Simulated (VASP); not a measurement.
A run of VASP 6.6.1 is set up as follows.

The input INCAR:

```
SYSTEM = TiFe
  PREC = Accurate
  ENCUT = 600
  EDIFF = 1E-7
  ISMEAR = 1
  SIGMA = 0.1
  LREAL = .False.
  LASPH = .True.
  NELM = 80
  ALGO = Normal
  ISIF = 3
  LWAVE = .False.
  LCHARG = .False.
  GGA = PE
  IBRION = 2
  NSW = 90
  EDIFFG = -0.005
```

Contents of KPOINTS:

```
regular mesh
0
Gamma
  12 12 12
  0 0 0
```

Contents of POSCAR:

```
TiFe                                    
1.0
    2.9514991113      0.0000000000     -0.0000000000
   -0.0000000000      2.9514991113      0.0000000000
    0.0000000000      0.0000000000      2.9514991113
  Ti              Fe            
     1     1
Direct
     0.5000000000000000    0.5000000000000000    0.5000000000000000
     0.0000000000000000    0.0000000000000000    0.0000000000000000
```

Potentials or basis: VASP PAW PBE potentials, release 64 (Ti_sv, Fe).

Command:

```sh
$ cat potpaw_PBE.64/Ti_sv/POTCAR potpaw_PBE.64/Fe/POTCAR > POTCAR
$ mpirun -np 1 vasp_std > vasp.out
```

**Question.** What does it give for the band gap on the k mesh?

**Answer.** None (metal or under the smearing width).

Final structure:
```
Ti Fe
1.0
     2.95150    0.00000    0.00000
     0.00000    2.95150    0.00000
     0.00000    0.00000    2.95150
Ti Fe
1 1
Direct
  0.50000 0.50000 0.50000
  0.00000 0.00000 0.00000
```

Caveat: the relaxation stopped at its first step, so nothing moved. Spin polarisation is off, so any magnetic state and its effect on volume and gap are missing.

Time and hardware: the PBE cell relaxation behind this (2 atoms in its input) took 22 s (wall time) on one MPI rank of Intel Xeon Platinum 8488C (Sapphire Rapids). The host was shared with other jobs.
